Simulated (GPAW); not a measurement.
BaSi2:

```
Ba Si
1.0
     4.06203    0.00000    0.00000
    -2.03101    3.51782    0.00000
     0.00000    0.00000    5.40911
Ba Si
1 2
Cartesian
  0.0000 0.0000 0.0000
  0.0000 2.3452 2.3571
  2.0310 1.1726 3.0520
```

The cell is a database's computed one.

| Property | Result |
| --- | --- |
| Program | GPAW 26.7.0 |
| Task | single point |
| Functional | PBE |
| Potentials or basis | GPAW PAW data sets (gpaw-data 1.2.1) |
| Cutoff | 600 eV |
| Basis | pw |
| k mesh | 8 × 8 × 5 |
| Occupations | fermi-dirac, width 0.05 eV |
| Spin | no spin polarisation |

On this cell: pressure 0.2 GPa; largest force 0.065 eV/Å; band gap on the k mesh none (metal or under the smearing width).

The same run follows on a disturbed copy (atoms moved at random, drawn with an rms of 0.05 Å):

```
Ba Si
1.0
     4.06203    0.00000    0.00000
    -2.03101    3.51782    0.00000
     0.00000    0.00000    5.40911
Ba Si
1 2
Direct
  0.00878 0.01270 0.00592
  0.34138 0.66649 0.44006
  0.66067 0.32542 0.55807
```

**Question.** What changes?

**Answer.** The energy (extrapolated to zero smearing) moves by +8.7 meV/atom; pressure 0.1 GPa; largest force 0.521 eV/Å; band gap on the k mesh none (metal or under the smearing width).

Forces in eV/Å, atoms in the order of the input:
```
Ba   0.007 -0.141 -0.128
Si  -0.341 -0.148 -0.148
Si   0.334  0.289  0.276
```

Stress tensor (GPa, compression positive):
```
 0.25 -0.36  0.20
-0.36  0.80  0.23
 0.20  0.23 -0.63
```

Of two timed runs behind this (PBE single point; inputs of 3 atoms), the shorter took 35 s of wall time and the longer 2.1 min, on one thread of Arm Neoverse V1. The hosts were shared, so the times are rough.
